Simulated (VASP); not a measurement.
# GaSb: convergence, self-consistent run

GaSb, P1 (no. 1), 2 atoms in the cell. PBE; PAW potentials Sb, Ga_d (PBE set). VASP 6.6.1. The atoms are moved at random off their ideal places.

Wanted: energy within 1 meV/atom; forces within 0.005 eV/Å; pressure within 0.1 GPa.

POSCAR:
```
GaSb
1.0
    0.0000000000      3.0590000000      3.0590000000
    3.0590000000      0.0000000000      3.0590000000
    3.0590000000      3.0590000000      0.0000000000
Sb Ga
1 1
Direct
    0.7535130000      0.7459370000      0.7504090000
    0.0001660000      0.0017710000     -0.0016480000
```

## One numerical tag moved

| One numerical tag moved | Energy less reference (meV/atom) | Forces, largest deviation (eV/Å) | Pressure (GPa) | SCF iterations | Time (s) |
|---|---|---|---|---|---|
| default | 0.0 | 0.0000 | 2.50 | 14 | 50 |
| WEIMIN = 0.0 | 0.0 | 0.0000 | 2.50 | 14 | 54 |
| EBREAK = 0.0001 | 0.0 | 0.0000 | 2.45 | 16 | 55 |
| NBLK = 64 | 0.0 | 0.0000 | 2.50 | 14 | 54 |
| NDAV = 2 | 0.0 | 0.0000 | 2.50 | 14 | 58 |
| DEPER = 0.6 | 0.0 | 0.0000 | 2.50 | 14 | 56 |
| DEPER = 0.05 | 0.0 | 0.0000 | 2.50 | 14 | 67 |
| LDIAG = F | 0.0 | 0.0000 | 2.50 | 13 | 60 |
| EBREAK = 1e-10 | 0.0 | 0.0000 | 2.50 | 14 | 64 |

Chosen: default; no other choice that stays within half of the tolerance saves 30 % of the time.

## The input

INCAR:
```
SYSTEM = GaSb
PREC = Accurate
ENCUT = 520
EDIFF = 1E-7
ISMEAR = 0
SIGMA = 0.02
LREAL = .False.
LASPH = .True.
ALGO = Normal
NELM = 100
ISIF = 2
LWAVE = .False.
LCHARG = .False.
```

KPOINTS:
```
k-points
0
Gamma
  6 6 6
```

Commands:
```
cat potpaw_PBE.64/Sb/POTCAR potpaw_PBE.64/Ga_d/POTCAR > POTCAR
mpirun -np 1 vasp_std > vasp.out
```

The chosen input took VASP 6.6.1 50 s on 1 core (Intel Xeon Platinum 8259CL @ 2.50GHz (Skylake/Cascade Lake)), a shared host.

## An input that fails: LMAXPAW = -1 without LASPH

It runs to its end, but against the unchanged starting input it is off by 3.5 meV/atom in the energy, 0.0009 eV/Å in the forces, 0.09 GPa in the pressure.

Changes against the starting input:
```
- LASPH = True
+ LASPH = False
+ LMAXPAW = -1
```
